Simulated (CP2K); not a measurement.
# Al2O3 (R-3) in CP2K: further runs

The runs below take Al2O3 through single point, with PBE.

All numbers are computed with CP2K 2026.2; they aren't measurements. Logs are shortened: lines on timing, memory, paths and dates and some standing lists are left out, and cuts for length are marked.

## (1) Starting point

Symmetry: R-3, No. 148, trigonal system. Conventional cell: a = 4.798 Å, b = 4.798 Å, c = 13.388 Å, α = 90.00°, β = 90.00°, γ = 120.00°. Al (site symmetry 3) is surrounded by 6 O at 1.83 to 2.00 Å. Al (site symmetry -3) is surrounded by 6 O at 1.92 Å. Al (site symmetry -3) has 6 O at 1.91 Å as nearest neighbours. O (site symmetry 1) is surrounded by 4 Al at 1.83 to 2.00 Å.

Measurements of this composition are mostly on another form, of space group No. 167.

## (2) Single point, PBE

The input, al2o3_scf.inp:

```
&GLOBAL
  PROJECT al2o3_scf
  RUN_TYPE ENERGY_FORCE
  PRINT_LEVEL LOW
&END GLOBAL
&FORCE_EVAL
  METHOD QS
  STRESS_TENSOR ANALYTICAL
  &DFT
    BASIS_SET_FILE_NAME BASIS_ccGRB_UZH
    POTENTIAL_FILE_NAME POTENTIAL_UZH
    &MGRID
      CUTOFF 700
      REL_CUTOFF 60
      NGRIDS 4
    &END MGRID
    &QS
      METHOD GPW
      EPS_DEFAULT 1.0E-9
    &END QS
    &KPOINTS
      SCHEME MONKHORST-PACK 5 5 5
      GAMMA_CENTERED T
      SYMMETRY T
      SYMMETRY_BACKEND SPGLIB
    &END KPOINTS
    &SCF
      SCF_GUESS ATOMIC
      EPS_SCF 1.0E-6
      MAX_SCF 100
      ADDED_MOS 26
      CHOLESKY OFF
      EPS_EIGVAL 1.0E-7
      &DIAGONALIZATION ON
        ALGORITHM STANDARD
      &END DIAGONALIZATION
      &MIXING ON
        METHOD BROYDEN_MIXING
        ALPHA 0.4
        BETA 1.5
        NBUFFER 8
      &END MIXING
      &SMEAR ON
        METHOD FERMI_DIRAC
        ELECTRONIC_TEMPERATURE [K] 580.226
      &END SMEAR
    &END SCF
    &XC
      &XC_FUNCTIONAL PBE
      &END XC_FUNCTIONAL
    &END XC
    &PRINT
      &KPOINTS ON
      &END KPOINTS
      &MULLIKEN ON
      &END MULLIKEN
      &MO ON
        ENERGIES T
        OCCUPATION_NUMBERS T
        &EACH
          QS_SCF 0
        &END EACH
        ADD_LAST NUMERIC
      &END MO
      &LOWDIN ON
      &END LOWDIN
      &HIRSHFELD ON
        SHAPE_FUNCTION DENSITY
      &END HIRSHFELD
    &END PRINT
  &END DFT
  &SUBSYS
    &CELL
      A 5.2524366679 0.0000000000 0.0000000000
      B 3.0613616029 4.2680389040 0.0000000000
      C 3.0613616029 1.5716054197 3.9681497567
      PERIODIC XYZ
    &END CELL
    &COORD
      Al  7.8852397804 4.0480306418 2.7507140703
      Al  3.4899200933 1.7916136819 1.2174356864
      Al  5.6875799368 2.9198221618 1.9840748783
      Al  0.0000000000 0.0000000000 0.0000000000
      O   3.9848204063 2.8224283441 2.8585021919
      O   6.0485493089 4.7563983963 2.3966128141
      O   6.7591670125 2.5954233472 3.5396986277
      O   4.6159928612 3.2442209765 0.4284511290
      O   5.3266105648 1.0832459274 1.5715369426
      O   7.3903394674 3.0172159796 1.1096475648
    &END COORD
    &KIND Al
      BASIS_SET ccGRB-D-q3
      POTENTIAL GTH-PBE-q3
    &END KIND
    &KIND O
      BASIS_SET ccGRB-D-q6
      POTENTIAL GTH-PBE-q6
    &END KIND
    &PRINT
      &ATOMIC_COORDINATES ON
      &END ATOMIC_COORDINATES
      &CELL ON
      &END CELL
      &SYMMETRY ON
      &END SYMMETRY
    &END PRINT
  &END SUBSYS
  &PRINT
    &FORCES ON
    &END FORCES
    &STRESS_TENSOR ON
    &END STRESS_TENSOR
  &END PRINT
&END FORCE_EVAL
```

Potentials or basis: POTENTIAL_UZH Al GTH-PBE-q3, O GTH-PBE-q6; ccGRB-D basis.

On the command line:

```console
OMP_NUM_THREADS=1 cp2k.psmp -i al2o3_scf.inp -o al2o3_scf.out
```

al2o3_scf.out:

```text

 CP2K| version string:                                       CP2K version 2026.2
 CP2K| Input file name                                             al2o3_scf.inp

 GLOBAL| Force Environment number                                              1
 GLOBAL| Basis set file name                                     BASIS_ccGRB_UZH
 GLOBAL| Potential file name                                       POTENTIAL_UZH
 GLOBAL| MM Potential file name                                     MM_POTENTIAL
 GLOBAL| Coordinate file name                                      __STD_INPUT__
 GLOBAL| Method name                                                        CP2K
 GLOBAL| Project name                                                  al2o3_scf
 GLOBAL| Run type                                                   ENERGY_FORCE
 GLOBAL| FFT library                                                       FFTW3
 GLOBAL| Diagonalization library                                       ScaLAPACK
 GLOBAL| Cholesky decomposition library                                ScaLAPACK
 GLOBAL| DGEMM library                                                      BLAS
 GLOBAL| Direct generalized diagonalization requested                          F
 GLOBAL| Matrix multiplication library                                 ScaLAPACK
 GLOBAL| Global print level                                                  LOW
 GLOBAL| Total number of message passing processes                             1
 GLOBAL| Number of threads for this process                                    1
 GLOBAL| CPU model name                                                  UNKNOWN

 CELL| Volume [angstrom^3]:                                            88.956410
 CELL| Vector a [angstrom]:       5.252     0.000     0.000   |a| =     5.252437
 CELL| Vector b [angstrom]:       3.061     4.268     0.000   |b| =     5.252437
 CELL| Vector c [angstrom]:       3.061     1.572     3.968   |c| =     5.252437
 CELL| Angle (b,c), alpha [degree]:                                    54.349036
 CELL| Angle (a,c), beta  [degree]:                                    54.349036
 CELL| Angle (a,b), gamma [degree]:                                    54.349036
 CELL| Numerically orthorhombic:                                              NO
 CELL| Periodicity                                                           XYZ

 CELL_REF| Volume [angstrom^3]:                                        88.956410
 CELL_REF| Vector a [angstrom     5.252     0.000     0.000   |a| =     5.252437
 CELL_REF| Vector b [angstrom     3.061     4.268     0.000   |b| =     5.252437
 CELL_REF| Vector c [angstrom     3.061     1.572     3.968   |c| =     5.252437
 CELL_REF| Angle (b,c), alpha [degree]:                                54.349036
 CELL_REF| Angle (a,c), beta  [degree]:                                54.349036
 CELL_REF| Angle (a,b), gamma [degree]:                                54.349036
 CELL_REF| Numerically orthorhombic:                                          NO
 CELL_REF| Periodicity                                                       XYZ

[... 9 lines left out ...]

  Total number of            - Atomic kinds:                                   2
                             - Atoms:                                         10
                             - Shell sets:                                    20
                             - Shells:                                        50
                             - Primitive Cartesian functions:                 50
                             - Cartesian basis functions:                    140
                             - Spherical basis functions:                    130

  Maximum angular momentum of- Orbital basis functions:                        2
                             - Local part of the GTH pseudopotential:          2
                             - Non-local part of the GTH pseudopotential:      2

 MODULE QUICKSTEP: ATOMIC COORDINATES IN ANGSTROM

   Atom Kind Element         X             Y             Z       Z(eff)     Mass
      1    1 Al   13      7.885240      4.048031      2.750714   3.0000  26.9815
      2    1 Al   13      3.489920      1.791614      1.217436   3.0000  26.9815
      3    1 Al   13      5.687580      2.919822      1.984075   3.0000  26.9815
      4    1 Al   13      0.000000      0.000000      0.000000   3.0000  26.9815
      5    2 O     8      3.984820      2.822428      2.858502   6.0000  15.9994
      6    2 O     8      6.048549      4.756398      2.396613   6.0000  15.9994
      7    2 O     8      6.759167      2.595423      3.539699   6.0000  15.9994
      8    2 O     8      4.615993      3.244221      0.428451   6.0000  15.9994
      9    2 O     8      5.326611      1.083246      1.571537   6.0000  15.9994
     10    2 O     8      7.390339      3.017216      1.109648   6.0000  15.9994

 Crystal Symmetry Information
       International Symbol:                                                 R-3
       Point Group Symbol:                                                    -3
[... 95 lines left out ...]
    18 Broy./Diag. 0.40E+00    5.6     0.00000036      -105.0158195125  8.56E-07

  *** SCF run converged in    18 steps ***

  Electronic density on regular grids:        -47.9999997917        0.0000002083
  Core density on regular grids:               47.9999999621       -0.0000000379
  Total charge density on r-space grids:        0.0000001704
  Total charge density g-space grids:           0.0000001704

  Overlap energy of the core charge distribution:               0.00000000058136
  Self energy of the core charge distribution:               -271.81710160251527
  Core Hamiltonian energy:                                     77.70415544869329
  Hartree energy:                                             114.25441634788571
  Exchange-correlation energy:                                -25.15728970718098
  Electronic entropic energy:                                  -0.00000000000000
  Fermi energy:                                                 0.29855414718216

  Total energy:                                              -105.01581951253591
  Total energy (extrapolated to T->0):                       -105.01581951253591

 MO| EIGENVALUES AND OCCUPATION NUMBERS FOR K POINT 1
 MO|
 MO|  Index      Eigenvalue [a.u.]        Eigenvalue [eV]             Occupation
 MO|      1              -0.484657             -13.188199               2.000000
 MO|      2              -0.427971             -11.645684               2.000000
 MO|      3              -0.396630             -10.792852               2.000000
 MO|      4              -0.396630             -10.792840               2.000000
 MO|      5              -0.390402             -10.623371               2.000000
 MO|      6              -0.390401             -10.623363               2.000000
[... 783 lines left out ...]
 MO|     49               1.032314              28.090688               0.000000
 MO|     50               1.085123              29.527706               0.000000
 MO| Sum:                                                              48.000000
 MO| E(Fermi):            0.298554 a.u.          8.124072 eV
 MO| Band gap:            0.354913 a.u.          9.657661 eV

 [... the levels of further k-points ...]

 !-----------------------------------------------------------------------------!
                     Mulliken Population Analysis

 #  Atom  Element  Kind  Atomic population                           Net charge
       1     Al       1          1.493860                              1.506140
       2     Al       1          1.493858                              1.506142
       3     Al       1          2.565200                              0.434800
       4     Al       1          1.779338                              1.220662
       5     O        2          6.777966                             -0.777966
       6     O        2          6.777949                             -0.777949
       7     O        2          6.777940                             -0.777940
       8     O        2          6.777971                             -0.777971
       9     O        2          6.777986                             -0.777986
      10     O        2          6.777932                             -0.777932
 # Total charge                             48.000000                 -0.000000

 !-----------------------------------------------------------------------------!

 !-----------------------------------------------------------------------------!
                           Hirshfeld Charges

  #Atom  Element  Kind  Ref Charge     Population                    Net charge
      1       Al     1       3.000          2.571                         0.429
      2       Al     1       3.000          2.571                         0.429
      3       Al     1       3.000          2.535                         0.465
      4       Al     1       3.000          2.567                         0.433
      5       O      2       6.000          6.293                        -0.293
      6       O      2       6.000          6.293                        -0.293
      7       O      2       6.000          6.293                        -0.293
      8       O      2       6.000          6.293                        -0.293
      9       O      2       6.000          6.293                        -0.293
     10       O      2       6.000          6.293                        -0.293

  Total Charge                                                           -0.000
 !-----------------------------------------------------------------------------!

 LOWDIN POPULATION ANALYSIS

 #  Atom  Element  Kind  Atomic population                           Net charge
       1     Al       1          3.879778                             -0.879778
       2     Al       1          3.879777                             -0.879777
       3     Al       1          3.934518                             -0.934518
       4     Al       1          3.955869                             -0.955869
       5     O        2          5.391121                              0.608879
       6     O        2          5.398958                              0.601042
       7     O        2          5.384952                              0.615048
       8     O        2          5.384953                              0.615047
       9     O        2          5.398959                              0.601041
      10     O        2          5.391116                              0.608884
 # Total charge                             48.000000                 -0.000000

 ENERGY| Total FORCE_EVAL ( QS ) energy [hartree]           -105.015820594414961

 FORCES| Atomic forces [hartree/bohr]
 FORCES|   Atom     x               y               z               |f|
 FORCES|      1  6.03408971E-03  3.09832468E-03  2.10557689E-03   7.10234528E-03
 FORCES|      2 -6.03389855E-03 -3.09833039E-03 -2.10595417E-03   7.10229722E-03
 FORCES|      3  4.74874163E-07  7.50393722E-07  3.59628505E-07   9.58086046E-07
 FORCES|      4  7.15081835E-07  7.92277836E-08  3.63216082E-07   8.05943543E-07
 FORCES|      5  5.67332472E-03  6.39290775E-04  4.97695777E-03   7.57399595E-03
 FORCES|      6 -7.25755507E-03 -1.77693941E-03  1.23746993E-03   7.57370128E-03
 FORCES|      7 -3.82736005E-03 -6.18759377E-03 -2.10750346E-03   7.57473250E-03
 FORCES|      8  3.82702362E-03  6.18733558E-03  2.10729673E-03   7.57429409E-03
 FORCES|      9  7.25689638E-03  1.77757350E-03 -1.23807205E-03   7.57331731E-03
 FORCES|     10 -5.67371105E-03 -6.40490644E-04 -4.97649454E-03   7.57408234E-03
 FORCES| Sum    -3.25249828E-10 -4.73627986E-11 -7.44194550E-11
 FORCES| Total atomic force                                       3.36999912E-10

 STRESS| Analytical stress tensor [bar]
 STRESS|                        x                   y                   z
 STRESS|      x        1.38207148718E+05  -3.14718409266E+03  -2.15098401818E+03
 STRESS|      y       -3.14718409266E+03   1.42886208292E+05  -1.03903829391E+03
 STRESS|      z       -2.15098401818E+03  -1.03903829391E+03   1.43696991044E+05
 STRESS| 1/3 Trace                                             1.41596782685E+05
 STRESS| Determinant                                           2.83546549637E+15

 STRESS| Eigenvectors and eigenvalues of the analytical stress tensor [bar]
 STRESS|                        1                   2                   3
 STRESS| Eigenvalues   1.35894039915E+05   1.44406920571E+05   1.44489387568E+05
 STRESS|      x           0.854920026261      0.001699266459     -0.518757034836
 STRESS|      y           0.428296144718     -0.566542183329      0.703983214948
 STRESS|      z           0.292701488068      0.824030986676      0.485076047522
```

It took 1.8 min on 1 thread of Arm Neoverse V1, shared host; peak memory 0.81 GiB.

Results:

- Free energy: -2857.6258 eV
- Pressure: 14.2 GPa
- Largest force: 0.390 eV/Å
- Band gap on the k mesh: 6.51 eV, indirect (least direct gap 6.53 eV)
- Mulliken charges: Al +1.51, +0.43, +1.22; O -0.78 e
- Hirshfeld charges: Al +0.43, +0.47; O -0.29 e

Forces in eV/Å, atoms in the order of the input:
```
Al   0.310  0.159  0.108
Al  -0.310 -0.159 -0.108
Al   0.000  0.000  0.000
Al   0.000  0.000  0.000
O    0.292  0.033  0.256
O   -0.373 -0.091  0.064
O   -0.197 -0.318 -0.108
O    0.197  0.318  0.108
O    0.373  0.091 -0.064
O   -0.292 -0.033 -0.256
```

Caveat: Mulliken charges move with the basis; an odd mesh through Γ misses points on the zone boundary, where band edges often lie; the basis of atomic orbitals isn't converged, which shifts pressures, moduli and gaps.

## (3) Single point, PBE

Edit al2o3_scf.inp of step 2 so:

```diff
@@ -9,4 +9,5 @@
   &DFT
-    BASIS_SET_FILE_NAME BASIS_ccGRB_UZH
-    POTENTIAL_FILE_NAME POTENTIAL_UZH
+    BASIS_SET_FILE_NAME BASIS_MOLOPT_UCL
+    BASIS_SET_FILE_NAME BASIS_MOLOPT
+    POTENTIAL_FILE_NAME GTH_POTENTIALS
     &MGRID
@@ -91,3 +92,3 @@
     &KIND Al
-      BASIS_SET ccGRB-D-q3
+      BASIS_SET TZVP-MOLOPT-SR-GTH-q3
       POTENTIAL GTH-PBE-q3
@@ -95,3 +96,3 @@
     &KIND O
-      BASIS_SET ccGRB-D-q6
+      BASIS_SET TZVP-MOLOPT-GTH-q6
       POTENTIAL GTH-PBE-q6
```

Potentials or basis: GTH_POTENTIALS Al GTH-PBE-q3, O GTH-PBE-q6; TZVP-MOLOPT-SR-GTH, TZVP-MOLOPT-GTH basis.

On the command line:

```console
OMP_NUM_THREADS=1 cp2k.psmp -i al2o3_scf.inp -o al2o3_scf.out
```

Wall time 4.2 min (1 thread of Arm Neoverse V1, shared host); peak memory 0.88 GiB.

Results (log left out):

| Quantity | Value |
| --- | --- |
| Free energy | -2861.2836 eV |
| Pressure | 6.5 GPa |
| Largest force | 0.118 eV/Å |
| Band gap on the k mesh | 6.05 eV, indirect (least direct gap 6.07 eV) |
| Mulliken charges | Al +0.65, +1.88, +1.28; O -0.74 e |
| Hirshfeld charges | Al +0.41, +0.45, +0.42; O -0.28 e |

Forces in eV/Å, atoms in the order of the input:
```
Al   0.091  0.047  0.032
Al  -0.091 -0.047 -0.032
Al   0.000  0.000  0.000
Al   0.000  0.000  0.000
O    0.074  0.026  0.089
O   -0.118 -0.006  0.008
O   -0.064 -0.099 -0.009
O    0.064  0.099  0.009
O    0.118  0.006 -0.008
O   -0.074 -0.026 -0.089
```

Stress tensor (GPa, compression positive):
```
6.61 0.10 0.07
0.10 6.47 0.03
0.07 0.03 6.44
```

Levels at points of the mesh, in eV from the valence-band top:
```csv
k point,band 20,band 21,band 22,band 23,band 24,band 25,band 26,band 27,band 28,band 29
"(0.00, 0.00, 0.00)",-0.80,-0.80,-0.05,-0.02,-0.02,6.05,9.12,10.87,11.79,11.79
```

Caveat: Mulliken charges move with the basis; an odd mesh through Γ misses points on the zone boundary, where band edges often lie; the basis of atomic orbitals isn't converged, which shifts pressures, moduli and gaps.

## (4) Single point, PBE

Edit al2o3_scf.inp of step 3 so:

```diff
@@ -9,5 +9,4 @@
   &DFT
-    BASIS_SET_FILE_NAME BASIS_MOLOPT_UCL
-    BASIS_SET_FILE_NAME BASIS_MOLOPT
-    POTENTIAL_FILE_NAME GTH_POTENTIALS
+    BASIS_SET_FILE_NAME BASIS_MOLOPT_UZH
+    POTENTIAL_FILE_NAME POTENTIAL_UZH
     &MGRID
@@ -92,3 +91,3 @@
     &KIND Al
-      BASIS_SET TZVP-MOLOPT-SR-GTH-q3
+      BASIS_SET TZVP-MOLOPT-PBE-GTH-q3
       POTENTIAL GTH-PBE-q3
@@ -96,3 +95,3 @@
     &KIND O
-      BASIS_SET TZVP-MOLOPT-GTH-q6
+      BASIS_SET TZVP-MOLOPT-PBE-GTH-q6
       POTENTIAL GTH-PBE-q6
```

Potentials or basis: POTENTIAL_UZH Al GTH-PBE-q3, O GTH-PBE-q6; TZVP-MOLOPT-PBE-GTH basis.

On the command line:

```console
OMP_NUM_THREADS=1 cp2k.psmp -i al2o3_scf.inp -o al2o3_scf.out
```

Wall time 2.6 min (1 thread of Arm Neoverse V1, shared host); peak memory 0.94 GiB.

It converged, with:

```
Free energy            : -2861.1001 eV
Pressure               : 7.0 GPa
Largest force          : 0.191 eV/Å
Band gap on the k mesh : 6.04 eV, indirect (least direct gap 6.06 eV)
Mulliken charges       : Al +1.65, +2.57, +2.15; O -1.34 e
Hirshfeld charges      : Al +0.41, +0.44; O -0.28 e
```

Forces in eV/Å, atoms in the order of the input:
```
Al   0.104  0.053  0.036
Al  -0.104 -0.053 -0.036
Al   0.000  0.000  0.000
Al   0.000  0.000  0.000
O    0.130  0.048  0.131
O   -0.189 -0.024  0.004
O   -0.114 -0.151 -0.024
O    0.114  0.151  0.024
O    0.189  0.024 -0.004
O   -0.130 -0.048 -0.131
```

Levels at points of the mesh, in eV from the valence-band top:
```tsv
k point	band 20	band 21	band 22	band 23	band 24	band 25	band 26	band 27	band 28	band 29
(0.00, 0.00, 0.00)	-0.80	-0.80	-0.06	-0.02	-0.02	6.04	9.09	10.86	11.74	11.74
```

Caveat: Mulliken charges move with the basis; an odd mesh through Γ misses points on the zone boundary, where band edges often lie; the basis of atomic orbitals isn't converged, which shifts pressures, moduli and gaps.

(Part 1 of 2 ends here.)
